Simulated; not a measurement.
Compressing BaPbO$_{3}$: a fit and a missing row

BaPbO$_{3}$, Pm-3m, a = 4.350 Å. The structure is a Materials Project entry; whether it is the stable form wasn't checked. The program: PBE, PAW, 420 eV, Γ-centred 8×8×8 mesh on 5 atoms, Gaussian smearing 0.10 eV; no spin polarisation. Symmetry fixes shape and atoms, so the cell is only scaled; pressure is positive in compression.

```tsv
V (Å³/atom)	P (GPa)
14.484	17.51
14.978	11.80
15.472	?
15.966	3.12
16.459	-0.05
16.953	-2.65
17.447	-4.90
18.105	-7.33
```

Q: Take V0 = 16.459 Å³/atom, count pressures from its P0 = -0.05 GPa, fit the third-order Birch–Murnaghan form to the other rows, and predict the missing pressure.

A: With the Eulerian strain f = ½[(V0/V)^(2/3) − 1] and y = (P − P0)/[3f(1 + 2f)^(5/2)], the form is the line y = B0 + 1.5 B0 (B0′ − 4) f. Rows (f, y): 0.04448, 106.3; 0.03244, 104.1; 0.01024, 98.1; -0.00976, 93.3; -0.01906, 93.5; -0.03078, 92.4. Means f = 0.004593, y = 97.950; Σ(Δf)² = 0.004415, ΣΔfΔy = 0.8735; the slope is their ratio. y = 97.04 + 197.8 f GPa, so B0 = 97.0 GPa and B0′ = 4 + 2 × (197.8)/(3 × 97.04) = 5.36. At V = 15.472, f = 0.02104, y = 101.20 and P = 7.03 GPa. The run gave 7.03 GPa, the same to the digits shown.

Spin–orbit coupling is left out, which can shift energies with elements as heavy as these.

Symmetry holds off the tilts and polar distortions that many cubic perovskites undergo.

Cost: 8 runs of about 0.66 core-minutes in all, on AMD EPYC 7B13 (Zen 3) (shared hosts).